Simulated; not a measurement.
A plane-wave DFT run (scalar-relativistic PAW potentials unless the input names others): input and command.

```yaml
crystal:
  lattice:
    - [3.7149867624, 2.1448486073, 3.279376312]
    - [-3.7149867624, 2.1448486073, 3.279376312]
    - [0.0, -4.2896972146, 3.279376312]
  atoms:
    - { symbol: In, position: [0.2551535136, 0.270694626, 0.276383068] }
    - { symbol: In, position: [0.7267211008, 0.7267211008, 0.7267211008] }
    - { symbol: P, position: [0.794710882, 0.2411926338, 0.794710882] }
    - { symbol: P, position: [0.794710882, 0.794710882, 0.2411926338] }
    - { symbol: P, position: [0.2411926338, 0.794710882, 0.794710882] }
    - { symbol: P, position: [0.205289118, 0.7588073662, 0.205289118] }
    - { symbol: P, position: [0.7588073662, 0.205289118, 0.205289118] }
    - { symbol: P, position: [0.205289118, 0.205289118, 0.7588073662] }
basis:
  ecutwfc: "520 ev"
kpoints:
  mp_grid: { grid: [6, 6, 6] }
hamiltonian:
  xc: pbesol
scf:
  occupations: { method: gaussian, width: 0.15 }
  max_iter: 60
output:
  forces: true
  eigenvalues: true
  stress: true
```

```bash
dft run input.yaml --threads 2 --pin off --max-ram 5120MiB --backend cpu --events-out ev --progress --plain --runs-dir out
```

Question: What is wrong with this input?

Answer: The program refuses it, because of a cutoff in the wrong unit (basis.ecutwfc: 420 → "520 ev"). With the sound run's settings it is accepted.

Abridged log:
```
Error: YAML parse error: error: line 16 column 12: unknown unit factor `ev` — a unit is read by its exact case: `eV` is a unit here, `ev` is not
  --> <input>:16:12
   |
14 |     - { symbol: P, position: [0.205289118, 0.205289118, 0.7588073662] }
15 | basis:
16 |   ecutwfc: "520 ev"
   |            ^ unknown unit factor `ev` — a unit is read by its exact case: `eV` is a unit here, `ev` is not
17 | kpoints:
18 |   mp_grid: { grid: [6, 6, 6] }
   |
```